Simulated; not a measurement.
# CdS (Fm-3m): settings compared

One crystal, CdS, is run at these levels: PBEsol, exchange-only PBE, r2SCANh; tasks: projected density of states, phonons.

Program: an electronic-structure code. These are calculated values, not measurements. Logs are shortened: lines on timing, memory, paths and dates and some standing lists are left out, and cuts for length are marked.

### Step 1. Starting point

Symmetry: Fm-3m, No. 225, cubic system. The conventional cell has a = 5.506 Å, b = 5.506 Å, c = 5.506 Å, α = 90.00°, β = 90.00°, γ = 90.00°. Cd (site symmetry m-3m) is surrounded by 6 S at 2.75 Å. S (site symmetry m-3m) is surrounded by 6 Cd at 2.75 Å.

Measurements of this composition are mostly on another form, of space group No. 186.

### Step 2. Projected density of states, PBEsol

Contents of input.yaml:

```yaml
crystal:
  lattice:
    - [0.0, 2.753244, 2.753244]
    - [2.753244, 0.0, 2.753244]
    - [2.753244, 2.753244, 0.0]
  atoms:
    - { symbol: Cd, position: [0.0, 0.0, 0.0] }
    - { symbol: S, position: [0.5, 0.5, 0.5] }
hamiltonian:
  xc: pbesol
  pseudopotentials: { kind: paw }
kpoints:
  mp_grid: { grid: [8, 8, 8] }
scf:
  occupations: { method: fixed }
  n_extra_bands: 6
output:
  forces: true
  stress: true
  eigenvalues: true
  dos: { projected: true, de: 0.05, nscf_kmesh: { grid: [12, 12, 12] } }
```

Potentials or basis: built-in PAW.

Run with:

```sh
$ dft run input.yaml --threads 1 --pin off --max-ram 2560MiB --backend cpu --events-out ev --progress --plain --runs-dir out
```

The log of the run:

```text
Warning: RAYON_NUM_THREADS=1 ignored (pool sized by the plan → 1); use --threads N
scf.n_extra_bands = 6 over 13 filled bands (N_el = 26.0): the run solves 19 bands
Engine: dft, aarch64-unknown-linux-gnu
Pseudopotentials: kind: paw
Pseudopotential: Cd, paw, valence charge 20, recommended cutoff 420 eV (normal), Cd.paw
Pseudopotential: S, paw, valence charge 6, recommended cutoff 420 eV (normal), S.paw
Functional definition: PBEsol
  exchange = pbesol_x
  correlation = pbesol_c
Crystal: 2 atoms, lattice volume = 41.741 Å³
Basis set: ecut = 420 eV, 869 PW (Γ), exchange–correlation on 54×54×54 points (8 copies of the dense FFT grid, shifted against one another)
Bands: 19, of which v1, the nominal top of the filled ones, is band 13 counted from 1 (12 counted from 0)
Symmetry: 48 space group operations
Space group: Fm-3m (ITA 225), of the structure as read, at distance tolerance 3.5e-5 Å
k-points: 29 of 512
Non-local potential: Cd, projectors of the file, l = 0: 3, l = 1: 2, l = 2: 2, l = 3: 1
Non-local potential: S, projectors of the file, l = 0: 2, l = 1: 2, l = 2: 2
PAW form: soft (Blöchl's): semilocal exchange-correlation on the pseudo side does not see the compensation charge
PAW frozen core: Cd, regenerated for the run's functional, and the local potential with it (the file was generated under x = pbe(κ = 0.804, μ = 0.2195149727645171), c = pbe(β = 0.06672455060314922))
PAW frozen core: S, regenerated for the run's functional, and the local potential with it (the file was generated under x = pbe(κ = 0.804, μ = 0.2195149727645171), c = pbe(β = 0.06672455060314922))
PAW one-centre angular grid: Cd, 590 points (default); XC on 64 Gauss nodes
PAW one-centre angular grid: S, 110 points (default); XC on 64 Gauss nodes
Initial density: superposition of atomic densities (neutral atoms: chi_scale 0, normalization atom), corrected by the library's trained network
Initial wavefunctions: pseudopotential atomic-orbital guess
Functional: x = pbesol(κ = 0.804, μ = 0.12345679012345678), c = pbesol(β = 0.046)
SCF iter   1: F=—  HF=-9070.026407 eV  |F-HF|=—  |Δ(HF+E_count)|=         —  Δρ=5.29e-3  dr2=1.42e-2  ethr=1.77e-3  ⟨swp⟩=4.6  Hψ=2233  notcnv=0  defer=108
preconditioner: auto → none  [insulator: Δε(μ)=0.067 eV  Ē_g=14.119 eV  n_scr=14 (ndim 8)  ℏωp=24.4 eV  f_vac=0.007  ε∞_Penn≈4.0]
SCF iter   2: F=—  HF=-9070.022371 eV  |F-HF|=—  |Δ(HF+E_count)|=   4.04e-3  Δρ=1.06e-3  dr2=2.40e-4  ethr=5.47e-5  ⟨swp⟩=2.3  Hψ=1091  notcnv=0  defer=112
SCF iter   3: F=—  HF=-9070.022368 eV  |F-HF|=—  |Δ(HF+E_count)|=   3.55e-6  Δρ=4.65e-4  dr2=5.82e-5  ethr=9.21e-7  ⟨swp⟩=1.7  Hψ=671  notcnv=0  defer=109
SCF iter   4: F=—  HF=-9070.022395 eV  |F-HF|=—  |Δ(HF+E_count)|=   2.75e-5  Δρ=2.99e-5  dr2=3.36e-7  ethr=2.24e-7  ⟨swp⟩=1.0  Hψ=504  notcnv=0  defer=49
SCF iter   5: F=—  HF=-9070.022395 eV  |F-HF|=—  |Δ(HF+E_count)|=   1.15e-8  Δρ=1.50e-5  dr2=1.07e-7  ethr=1.29e-9  ⟨swp⟩=2.0  Hψ=769  notcnv=0  defer=49
SCF iter   6: F=-9070.022395 eV  HF=-9070.022395 eV  |F-HF|=6.36e-9  |Δ(HF+E_count)|=   2.45e-8  Δρ=4.27e-6  dr2=9.08e-9  ethr=3.85e-10  ⟨swp⟩=9.0  Hψ=2464  notcnv=0
SCF 1 converged in 6 iterations: F = -9070.022395 eV  dr2 = 9.08e-9
NSCF: frozen V_eff on 72 k-points
SCF converged after 6 iterations
Free energy (F): -9070.022395 eV
Harris-Foulkes:  -9070.022395 eV  (|F-HF|=6.36e-9)
Internal energy: -9070.022395 eV  (E = F + TS)
E sigma→0 (E₀):  -9070.022395 eV
Fermi energy:    9.273794 eV
--- Per-component energies (eV) ---
  E_band       = -448.917545
  E_kinetic    = 610.016088
  E_local      = -3571.035223  (includes V_loc(G=0)·N_el)
  E_nonlocal   = 66.375343
  E_hartree    = 1649.637871
  E_xc         = -270.611884
  E_vxc        = -307.143561  (∫ρ·V_xc dr)
  E_paw        = -4599.121197  (= ΣΔE_a)
  E_vpaw       = -546.400155  (= ΣTr[D̂ρ^β])
  E_aug_tail   = 0.000014  (compensation charges beyond the density's cutoff)
  E_ewald      = -2955.687317
  E_core_change = 0.403909  (= ΣΔE_core)
  E_smearing   = -0.000000  (= −TS)
  E_closure    = -0.000000  (closes the sum)
  Σ components = -9070.022395   (vs F -9070.022395, Δ=0.00e0)
--- Forces (eV/Å), atoms counted from 1 ---
  atom   1  Cd    -0.00000000     0.00000000    -0.00000000
  atom   2  S      0.00000000     0.00000000     0.00000000
  max |Σ_I F_I| component: 5.72e-30 eV/Å
--- Stress (GPa, compression-positive) ---
       -4.387083       0.000000       0.000000
        0.000000      -4.387083      -0.000000
        0.000000      -0.000000      -4.387083
  P = ⅓ Tr σ = -4.3871 GPa (-43.871 kbar)
--- Band table (eV; the first three rows and the last of 29) ---
  k-point 0: bands = ["-92.1606", "-53.2636", "-53.2636", "-53.2636", "-3.4075", "1.7155", "1.7155", "1.7179", "1.7179", "1.7179", "8.5448", "8.5448", "8.5448", "9.9807", "18.3485", "18.3485", "18.3485", "20.2155", "20.4502"]
  k-point 1: bands = ["-92.1606", "-53.2638", "-53.2636", "-53.2636", "-3.2765", "1.6706", "1.6706", "1.7036", "1.7461", "1.7461", "7.3630", "8.6401", "8.6401", "11.1555", "17.1169", "18.0068", "18.0068", "19.3526", "19.3526"]
  k-point 2: bands = ["-92.1606", "-53.2643", "-53.2637", "-53.2637", "-2.9257", "1.5650", "1.5650", "1.6498", "1.8157", "1.8157", "5.8921", "8.8826", "8.8826", "12.4197", "15.9256", "16.5903", "16.5903", "19.8749", "19.8945"]
  k-point 28: bands = ["-92.1606", "-53.2645", "-53.2645", "-53.2642", "-2.3735", "1.5821", "1.7203", "1.7203", "1.9812", "2.4480", "6.1151", "6.1151", "6.4212", "12.5655", "15.8241", "16.7479", "16.7479", "21.9286", "21.9286"]
```

Wall time 3.5 s (1 thread of Arm Neoverse V1, shared host); peak memory 0.28 GiB.

Results:

```
Free energy            : -9070.0224 eV
Pressure               : -4.4 GPa
Band gap on the k mesh : 0.14 eV, indirect (least direct gap 1.44 eV)
```

States per cell in windows of 0.5 eV (zero at the valence-band top; states under -8 eV left out):
| from (eV) | total | Cd 4d | S 3p | Cd 5s | S 3s |
| --- | --- | --- | --- | --- | --- |
| -8.0 | 5.03 | 4.77 | 0.22 | 0.02 | 0.01 |
| -7.5 | 4.57 | 4.46 | 0.05 | 0.01 | 0.04 |
| -7.0 | 0.40 | 0.34 | 0.01 | 0.00 | 0.04 |
| -6.5 | 0.00 | 0.00 | 0.00 | 0.00 | 0.00 |
| -6.0 | 0.00 | 0.00 | 0.00 | 0.00 | 0.00 |
| -5.5 | 0.00 | 0.00 | 0.00 | 0.00 | 0.00 |
| -5.0 | 0.10 | 0.01 | 0.06 | 0.03 | 0.00 |
| -4.5 | 0.52 | 0.04 | 0.31 | 0.15 | 0.01 |
| -4.0 | 0.97 | 0.05 | 0.66 | 0.20 | 0.04 |
| -3.5 | 0.28 | 0.01 | 0.18 | 0.06 | 0.02 |
| -3.0 | 0.45 | 0.02 | 0.35 | 0.05 | 0.02 |
| -2.5 | 0.57 | 0.02 | 0.49 | 0.04 | 0.01 |
| -2.0 | 0.77 | 0.02 | 0.68 | 0.03 | 0.01 |
| -1.5 | 0.79 | 0.03 | 0.71 | 0.01 | 0.00 |
| -1.0 | 0.83 | 0.03 | 0.75 | 0.01 | 0.00 |
| -0.5 | 0.71 | 0.04 | 0.66 | 0.00 | 0.00 |
| 0.0 | 0.03 | 0.00 | 0.02 | 0.00 | 0.00 |
| 0.5 | 0.04 | 0.00 | 0.00 | 0.03 | 0.00 |
| 1.0 | 0.08 | 0.00 | 0.01 | 0.05 | 0.00 |
| 1.5 | 0.13 | 0.00 | 0.03 | 0.08 | 0.01 |
| 2.0 | 0.18 | 0.00 | 0.05 | 0.10 | 0.01 |
| 2.5 | 0.28 | 0.00 | 0.08 | 0.14 | 0.01 |
| 3.0 | 0.48 | 0.00 | 0.14 | 0.23 | 0.02 |
| 3.5 | 0.56 | 0.00 | 0.12 | 0.20 | 0.02 |
| 4.0 | 0.25 | 0.00 | 0.05 | 0.07 | 0.01 |
| 4.5 | 0.14 | 0.00 | 0.02 | 0.02 | 0.00 |
| 5.0 | 0.44 | 0.00 | 0.04 | 0.05 | 0.00 |
| 5.5 | 0.46 | 0.00 | 0.03 | 0.02 | 0.00 |
| 6.0 | 0.86 | 0.00 | 0.03 | 0.02 | 0.00 |
| 6.5 | 0.56 | 0.00 | 0.02 | 0.01 | 0.00 |
| 7.0 | 1.21 | 0.00 | 0.06 | 0.05 | 0.00 |
| 7.5 | 1.05 | 0.00 | 0.06 | 0.06 | 0.00 |

Caveat: the PAW data sets come from PBE, with cores solved anew for the run's functional, which leaves a small shift of forces and pressure.

### Step 3. Phonons, exchange-only PBE

Contents of input.yaml:

```yaml
crystal:
  lattice:
    - [0.0, 2.753244, 2.753244]
    - [2.753244, 0.0, 2.753244]
    - [2.753244, 2.753244, 0.0]
  atoms:
    - { symbol: Cd, position_ang: [0.0, 0.0, 0.0] }
    - { symbol: S, position_ang: [2.753244, 2.753244, 2.753244] }
hamiltonian:
  xc: { exchange: pbe, correlation: none }
  pseudopotentials: { kind: paw, level: accurate }
kpoints:
  mp_grid: { grid: [6, 6, 6] }
scf:
  occupations: { method: gaussian, width: 0.01 }
phonons:
  method: dfpt
  qmesh: [2, 2, 2]
  temperatures: { t_max: 1000, t_step: 100 }
  qpath:
    path:
      - [[0.0, 0.0, 0.0], [0.5, 0.0, 0.5], [0.5, 0.25, 0.75], [0.375, 0.375, 0.75], [0.0, 0.0, 0.0], [0.5, 0.5, 0.5], [0.625, 0.25, 0.625], [0.5, 0.25, 0.75], [0.5, 0.5, 0.5], [0.375, 0.375, 0.75]]
      - [[0.625, 0.25, 0.625], [0.5, 0.0, 0.5]]
    npoints: 8
```

Potentials or basis: built-in PAW earlier set.

Run with:

```sh
$ dft run input.yaml --threads 1 --pin off --max-ram 2560MiB --backend cpu --events-out ev --progress --plain --runs-dir out
```

The log of the run:

```text
Warning: RAYON_NUM_THREADS=1 ignored (pool sized by the plan → 1); use --threads N
Engine: dft, aarch64-unknown-linux-gnu
Pseudopotentials: kind: paw, level: accurate
Pseudopotential: Cd, paw, valence charge 20, recommended cutoff 620 eV (high), Cd.paw
Pseudopotential: S, paw, valence charge 6, recommended cutoff 580 eV (normal), S.paw#accurate
Functional definition: unnamed
  exchange = pbe_x
  correlation = 0
Crystal: 2 atoms, lattice volume = 41.741 Å³
Basis set: ecut = 620 eV, 1459 PW (Γ), exchange–correlation on 64×64×64 points (8 copies of the dense FFT grid, shifted against one another)
Bands: 17, of which v1, the nominal top of the filled ones, is band 13 counted from 1 (12 counted from 0)
Symmetry: 48 space group operations
k-points: 16 of 216
Non-local potential: Cd, projectors of the file, l = 0: 3, l = 1: 3, l = 2: 2, l = 3: 2
Non-local potential: S, projectors of the file, l = 0: 3, l = 1: 3, l = 2: 2, l = 3: 1, l = 4: 1
PAW form: soft (Blöchl's): semilocal exchange-correlation on the pseudo side does not see the compensation charge
PAW frozen core: Cd, regenerated for the run's functional, and the local potential with it (the file was generated under x = pbe(κ = 0.804, μ = 0.2195149727645171), c = pbe(β = 0.06672455060314922))
PAW frozen core: S, regenerated for the run's functional, and the local potential with it (the file was generated under x = pbe(κ = 0.804, μ = 0.2195149727645171), c = pbe(β = 0.06672455060314922))
PAW one-centre angular grid: Cd, 590 points (default); XC on 64 Gauss nodes
PAW one-centre angular grid: S, 194 points (default); XC on 64 Gauss nodes
Initial density: superposition of atomic densities (chi_scale 0.1, normalization cell, long waves kept (reshape's long-wave potential 0.00 eV rms))
Initial wavefunctions: pseudopotential atomic-orbital guess
Functional: x = pbe(κ = 0.804, μ = 0.2195149727645171), c = none
SCF iter   1: F=—  HF=-9071.791141 eV  |F-HF|=—  |Δ(HF+E_count)|=         —  Δρ=3.04e-2  dr2=3.92e-1  ethr=3.10e-3  ⟨swp⟩=4.9  Hψ=1312  notcnv=0
preconditioner: auto → none  [insulator: Δε(μ)=0.625 eV  Ē_g=12.523 eV  σ=0.010 eV  W_gap=1.00  n_scr=14 (ndim 8)  ℏωp=24.4 eV  f_vac=0.000  D(μ)=0.00/eV (n_scr^D=0)  ε∞_Penn≈4.8]
SCF iter   2: F=—  HF=-9071.702746 eV  |F-HF|=—  |Δ(HF+E_count)|=   8.84e-2  Δρ=1.25e-2  dr2=2.81e-2  ethr=1.51e-3  ⟨swp⟩=2.8  Hψ=593  notcnv=0
SCF iter   3: F=—  HF=-9071.707950 eV  |F-HF|=—  |Δ(HF+E_count)|=   5.20e-3  Δρ=6.05e-3  dr2=6.76e-3  ethr=1.08e-4  ⟨swp⟩=2.6  Hψ=429  notcnv=0
SCF iter   4: F=—  HF=-9071.711480 eV  |F-HF|=—  |Δ(HF+E_count)|=   3.53e-3  Δρ=2.36e-3  dr2=2.00e-3  ethr=2.60e-5  ⟨swp⟩=2.1  Hψ=474  notcnv=0
SCF iter   5: F=—  HF=-9071.710825 eV  |F-HF|=—  |Δ(HF+E_count)|=   6.55e-4  Δρ=1.97e-4  dr2=5.88e-6  ethr=7.68e-6  ⟨swp⟩=2.0  Hψ=568  notcnv=0
SCF iter   6: F=—  HF=-9071.710827 eV  |F-HF|=—  |Δ(HF+E_count)|=   2.35e-6  Δρ=1.52e-5  dr2=5.13e-8  ethr=2.26e-8  ⟨swp⟩=2.0  Hψ=454  notcnv=0
SCF iter   7: F=—  HF=-9071.710830 eV  |F-HF|=—  |Δ(HF+E_count)|=   2.05e-6  Δρ=4.28e-6  dr2=4.99e-9  ethr=1.97e-10  ⟨swp⟩=2.0  Hψ=420  notcnv=0
[... 76 lines left out ...]
        9.069554     0.000000     0.000000
        0.000000     9.069554     0.000000
        0.000000     0.000000     9.069554
  ε⁰ (static dielectric tensor): not given — the deck does not say what the cell's rigid motions are, and on a molecule in a box or a wire the rigid rotations would enter the sum over the modes at Γ. For a crystal or a slab, whose only rigid motions are the translations, set phonons.rigid_motions: translations.
  Born effective charges Z* (e; rows j = field, columns β = displacement):
    site 0:
         3.02116   -0.00000    0.00000
        -0.00000    3.02116    0.00000
        -0.00000    0.00000    3.02116
    site 1:
        -3.02116    0.00000   -0.00000
         0.00000   -3.02116   -0.00000
         0.00000   -0.00000   -3.02116
  Z* charge neutrality: 2.643e-5 e pre-enforcement
  solved inside a basis spanned on the 6×6×6 k-mesh, on 8×8×8 k-points transformed towards the longest dipole: ε∞ is read to err by 2.5e-2, Z* by 2.1e-2 e; Z* is corrected for what the basis lacks
  optical modes at Γ without the LO–TO term, one row a degenerate level:
      ω (cm⁻¹)  modes    IR ((D/Å)²/amu)
        143.13      3            25.3242
  optical modes at Γ + LO–TO along q̂ = [1.0000, 0.0000, 0.0000]:
      ω (cm⁻¹)  modes    IR ((D/Å)²/amu)
        143.13      2            16.8828
        260.85      1             8.4414
  optical modes at Γ + LO–TO along q̂ = [0.0000, 1.0000, 0.0000]:
      ω (cm⁻¹)  modes    IR ((D/Å)²/amu)
        143.13      2            16.8828
        260.85      1             8.4414
  optical modes at Γ + LO–TO along q̂ = [0.0000, 0.0000, 1.0000]:
      ω (cm⁻¹)  modes    IR ((D/Å)²/amu)
        143.13      2            16.8828
        260.85      1             8.4414
--- Phonons (arbitrary-q DFPT): 3 irreducible q on the 2×2×2 mesh ---
  q = [0.0000, 0.0000, 0.0000] (star 1, of the zone-centre solve; hermiticity 3.50e-10, symmetrization 4.09e-12): -0.00 0.00 0.00 143.13 143.13 143.13
  q = [0.0000, 0.0000, -0.5000] (star 4, 2 solved perturbations in 68 linear systems a pass and spin channel, the states on 32 of 216 k-point pairs; hermiticity 1.70e-13, symmetrization 7.76e-13): -147.21 -147.21 91.85 91.85 156.84 275.51
  q = [0.0000, -0.5000, -0.5000] (star 3, 4 solved perturbations in 76 linear systems a pass and spin channel, the states on 30 of 216 k-point pairs; hermiticity 3.06e-10, symmetrization 1.25e-12): 53.55 53.55 83.46 201.52 201.52 257.90
  sum rule: each row above includes the acoustic sum rule's correction from the zone centre's row sums; it moved no ω² by more than (0.23 cm⁻¹)²
  mesh force constants: q→R imaginary residual 4.00e-17; ASR residual 9.472e-6 → 0.000e0 eV/Å²; symmetrization residual 6.217e-15 eV/Å²
  interpolated dispersion: 83 rows × 6 modes
  density of states and harmonic sums: on the 20×20×20 q-mesh, interpolated from the force constants of a 2×2×2 supercell (with the dipole–dipole term)
  largest difference from the sums on the solved wave vectors: F 8.41e-2 eV, S 1.14e-4 and C_V 3.28e-5 eV/K
  zero-point energy: 0.042318 eV/cell   skipped modes (ω ≤ 0): 264, of them read as no rigid motion or as one in doubt: 261 (1.027e0 modes/cell left out, lowest -147.21 cm⁻¹)   left out of the sums: 1.71e-1 of the cell's modes: C_V's classical limit lies that fraction below 3 k_B per atom; for a crystal, a wire or a layer, F and S can be off by more, and a phonons.interpolated_qmesh denser along its periods is the remedy for the sampling
```

Run time: 82 s. Hardware: 1 thread of Arm Neoverse V1, shared host; peak memory 0.86 GiB.

Results:

| Quantity | Value |
| --- | --- |
| Free energy | -9071.7108 eV |
| Band gap on the k mesh | 0.21 eV, indirect (least direct gap 1.61 eV) |
| Electronic dielectric tensor (diagonal) | 9.07 |
| Born charges (mean of the diagonal) | Cd +3.02; S -3.02 e |
| Highest phonon frequency, LO-TO splitting left out | 276 cm⁻¹ |
| Most unstable mode | 147i cm⁻¹ |

Phonon frequencies in cm⁻¹ (negative: imaginary):
```tsv
q point	frequencies
(0.000, 0.000, 0.000)	0 0 0 143 143 143
(0.000, 0.000, -0.500)	-147 -147 92 92 157 276
(0.000, -0.500, -0.500)	54 54 83 202 202 258
```

Electronic dielectric tensor:
```
9.07 0.00 0.00
0.00 9.07 0.00
0.00 0.00 9.07
```

Born effective charge tensors (e):
atom 1, Cd
```
3.02 0.00 0.00
0.00 3.02 0.00
0.00 0.00 3.02
```
atom 2, S
```
-3.02  0.00  0.00
 0.00 -3.02  0.00
 0.00  0.00 -3.02
```

Caveat: some modes are imaginary; the gap is small at this level, which inflates the dielectric constant; the q mesh is small, so phonon branches between its points and thermal values are rough; the PAW data sets come from PBE, with cores solved anew for the run's functional, which leaves a small shift of forces and pressure. A k mesh can miss the band edges.

### Step 4. Projected density of states, r2SCANh

Contents of input.yaml:

```yaml
crystal:
  lattice: { a: 5.506488, b: 5.506488, c: 5.506488, alpha: 90.0, beta: 90.0, gamma: 90.0 }
  space_group: 225
  reduce_to_primitive: true
  atoms:
    - { symbol: Cd, wyckoff: "4a", position: [0.0, 0.0, 0.0] }
    - { symbol: S, wyckoff: "4b", position: [0.5, 0.0, 0.0] }
hamiltonian:
  xc: r2scanh
  pseudopotentials: { kind: nc, source: spms }
kpoints:
  mp_grid: { grid: [5, 5, 5] }
scf:
  occupations: { method: fixed }
  n_extra_bands: 6
output:
  forces: true
  stress: true
  eigenvalues: true
  dos: { projected: true, de: 0.05 }
```

Potentials or basis: SPMS NC.

Run with:

```sh
$ dft run input.yaml --threads 1 --pin off --max-ram 2560MiB --backend cpu --events-out ev --progress --plain --runs-dir out
```

Wall time 19 s (1 thread of Arm Neoverse V1, shared host); peak memory 0.54 GiB.

Results (log left out):

```yaml
Free_energy: -4874.8124 eV
Pressure: -2.8 GPa
Band_gap_on_the_k_mesh: 1.65 eV, indirect (least direct gap 2.53 eV)
```

Levels at points of the mesh, in eV from the valence-band top:
| k point | band 10 | band 11 | band 12 | band 13 | band 14 | band 15 | band 16 | band 17 |
| --- | --- | --- | --- | --- | --- | --- | --- | --- |
| (0.00, 0.00, 0.00) | -8.31 | -0.74 | -0.74 | -0.74 | 1.79 | 10.40 | 10.40 | 10.40 |

States per cell in windows of 1 eV (zero at the valence-band top; states under -8 eV left out):
```tsv
from (eV)	total	S 3p	Cd 5s	Cd 4d	S 3s
-8.0	1.18	0.02	0.00	1.07	0.08
-7.0	0.00	0.00	0.00	0.00	0.00
-6.0	0.00	0.00	0.00	0.00	0.00
-5.0	0.75	0.49	0.20	0.04	0.02
-4.0	1.10	0.78	0.20	0.05	0.05
-3.0	0.88	0.74	0.07	0.02	0.02
-2.0	1.84	1.66	0.04	0.06	0.01
-1.0	1.43	1.33	0.01	0.06	0.00
0.0	0.00	0.00	0.00	0.00	0.00
1.0	0.01	0.00	0.01	0.00	0.00
2.0	0.15	0.02	0.11	0.00	0.01
3.0	0.45	0.10	0.26	0.00	0.02
4.0	1.28	0.28	0.56	0.00	0.05
5.0	0.12	0.03	0.05	0.00	0.01
6.0	0.45	0.04	0.04	0.00	0.00
7.0	1.58	0.05	0.04	0.00	0.00
```

Caveat: the meta-GGA runs on potentials made for a GGA; odd divisions of the mesh miss points on the zone boundary, where band edges often lie, so the gap on the mesh can be too wide; the potentials were made for another functional, which shifts forces and pressure; the thresholds are loose for stress. A k mesh can miss the band edges.

### Step 5. Summary

```tsv
task	level	potentials or basis	k mesh	cutoff (eV)	smearing	q mesh	points for each segment of the path	gap on the mesh (eV)	pressure (GPa)
projected density of states	PBEsol	built-in PAW	8 × 8 × 8	420	fixed	-	-	0.14	-4.4
phonons	exchange-only PBE	built-in PAW earlier set	6 × 6 × 6	620	gaussian 0.01 eV	2 × 2 × 2	8	0.21	-
projected density of states	r2SCANh	SPMS NC	5 × 5 × 5	653	fixed	-	-	1.65	-2.8
```

Alike in all rows: no spin polarisation; cell as given.

Caveats: the PAW data sets come from PBE, with cores solved anew for the run's functional, which leaves a small shift of forces and pressure (some runs); some modes are imaginary (some runs); the gap is small at this level, which inflates the dielectric constant (some runs); the meta-GGA runs on potentials made for a GGA (some runs); odd divisions of the mesh miss points on the zone boundary, where band edges often lie, so the gap on the mesh can be too wide (some runs); the potentials were made for another functional, which shifts forces and pressure (some runs); the thresholds are loose for stress (some runs).

Total energies depend on the potentials used, so only differences within one code and one set of settings carry meaning.
